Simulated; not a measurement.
Structures of PdCl$_{2}$: which is lowest?

Plane-wave DFT with scalar-relativistic PAW potentials, cutoff 420 eV, Γ-centred meshes chosen by cell and gap, Gaussian smearing with energies taken to zero width. Every cell was relaxed (cell and atoms) in a run of its own, within the symmetry of its start. Functional: PBE+D3(BJ).

Relaxed structures (starts from databases or built by putting these elements on another compound's sites):
A. P2/m, 6 atoms in the computed cell, a = 3.706 Å, b = 3.397 Å, c = 10.945 Å, β = 90.4°; sites (symmetry × multiplicity) Pd 2/m × 1 + 2/m × 1, Cl m × 2 + m × 2; start: database
B. P2_1/c, 6 atoms in the computed cell, a = 5.459 Å, b = 3.963 Å, c = 6.458 Å, β = 107.8°; sites (symmetry × multiplicity) Pd -1 × 2, Cl 1 × 4; start: database

Q: Rank them by energy. Could pressure change the order?

A:
| structure | group | E − E(lowest) (meV/atom) | V (Å³/atom) | gap on mesh (eV) |
| --- | --- | --- | --- | --- |
| B | P2_1/c | 0.0 | 22.18 | 0.67 |
| A | P2/m | 37 | 22.97 | 0.68 |

B is lowest, 37 meV/atom under A. The lowest is also the densest of these, so pressure wouldn't bring one of the others in at first order. Other structures may lie lower than all of these, and vibrations aren't counted.

Run times: of two timed runs behind this (PBE+D3(BJ) cell relaxation; inputs of 6 atoms), the shorter took 13 s of wall time and the longer 41 s, on 2 threads of Arm Neoverse V1 or Arm Neoverse V2. Launch command: `dft run input.yaml --threads 2 --pin off --max-ram 5120MiB --backend cpu --events-out ev --progress --plain --runs-dir out`. The hosts were shared with other jobs. The program was a development build.
